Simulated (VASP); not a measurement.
Cu3AsSe4:

```
Cu As Se
1.0
    -2.77974    2.77974    5.52508
     2.77974   -2.77974    5.52508
     2.77974    2.77974   -5.52508
Cu As Se
3 1 4
Direct
  0.25000 0.75000 0.50000
  0.75000 0.25000 0.50000
  0.50000 0.50000 0.00000
  0.00000 0.00000 0.00000
  0.87509 0.38260 0.00000
  0.12491 0.12491 0.50751
  0.38260 0.87509 0.00000
  0.61740 0.61740 0.49249
```

The cell comes from a database or a generator and needn't be the stable form of this composition.

| Item | Value |
| --- | --- |
| Program | VASP 6.6.1 |
| Task | relaxation of cell and atoms |
| Functional | PBEsol |
| Potentials or basis | VASP PAW PBE potentials, release 64 (Cu, As, Se) |
| Cutoff | 600 eV |
| k mesh | 10 × 10 × 10 |
| Occupations | methfessel-paxton, width 0.1 eV |
| Spin | no spin polarisation |

At the start: pressure -0.9 GPa; volume 21.35 Å³/atom.

**Question.** How do energy, volume and symmetry change on relaxing?

**Answer.** Over 7 steps the energy falls by 2.5 meV/atom and the volume is 21.04 Å³/atom (-1.4 %); space group I-42m (No. 121, to 0.05 Å).

The path:
| step | energy change (eV) | largest force (eV/Å) | pressure (GPa) | volume (Å³) |
| --- | --- | --- | --- | --- |
| 1 | 0.0000 | 0.2137 | -0.89 | 170.77 |
| 2 | -0.0131 | 0.1479 | 0.33 | 167.86 |
| 3 | -0.0131 | 0.1477 | 0.25 | 167.84 |
| 4 | -0.0176 | 0.0818 | 0.15 | 168.19 |
| 5 | -0.0195 | 0.0239 | 0.00 | 168.57 |
| 6 | -0.0196 | 0.0223 | -0.08 | 168.64 |
| 7 | -0.0197 | 0.0098 | 0.06 | 168.35 |

Final structure:
```
Cu As Se
1.0
    -2.76872    2.76872    5.49037
     2.76872   -2.76872    5.49037
     2.76872    2.76872   -5.49037
Cu As Se
3 1 4
Direct
  0.25000 0.75000 0.50000
  0.75000 0.25000 0.50000
  0.50000 0.50000 0.00000
  0.00000 0.00000 0.00000
  0.87304 0.38751 0.00000
  0.12696 0.12696 0.51447
  0.38751 0.87304 0.00000
  0.61249 0.61249 0.48553
```

Caveat: the PAW data sets were made with another functional, which shifts forces and pressure a little; the run has no spin polarisation.

The PBEsol cell relaxation behind this (8 atoms in its input) took 12 min (wall time) on 4 MPI ranks of Intel Xeon 6975P-C (Granite Rapids). Launch command: `mpirun -np 4 vasp_std > vasp.out`. The host was shared, so the time is rough.
